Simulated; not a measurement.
# YbZn: equation of state with PBE

Crystal: YbZn.

```
Yb Zn
1.0
     3.61177    0.00000    0.00000
     0.00000    3.61177    0.00000
     0.00000    0.00000    3.61177
Yb Zn
1 1
Cartesian
  0.0000 0.0000 0.0000
  1.8059 1.8059 1.8059
```

The cell comes from a database or a generator and needn't be the stable form of this composition.

```
Program             : unnamed code
Task                : equation of state
Functional          : PBE
Potentials or basis : built-in PAW
Cutoff              : 420 eV
Density cutoff      : 1680 eV
k mesh              : 7 × 7 × 7
Occupations         : fermi-dirac, width 0.05 eV
Spin                : collinear spin, ferromagnetic start
Starting moments    : [1.0, 0.0] μB
```

```yaml
Equilibrium_volume: 23.24 Å³/atom
Bulk_modulus: 41 GPa
Pressure_derivative_of_the_bulk_modulus: 4.4
```

Energy against volume, from the lowest point:
| volume (Å³/atom) | energy (meV/atom) |
| --- | --- |
| 22.144 | 7.00 |
| 22.615 | 2.08 |
| 23.086 | 0.00 |
| 23.558 | 0.42 |
| 24.029 | 3.13 |
| 24.500 | 7.84 |
| 24.971 | 14.38 |

All runs of the series together: 16 s on 2 threads of Arm Neoverse V2, on a shared host.

Caveat: without U or exact exchange the f levels are misplaced, which can close gaps and shift moments and volumes. The state reached can hang on the start; a lower one may exist.
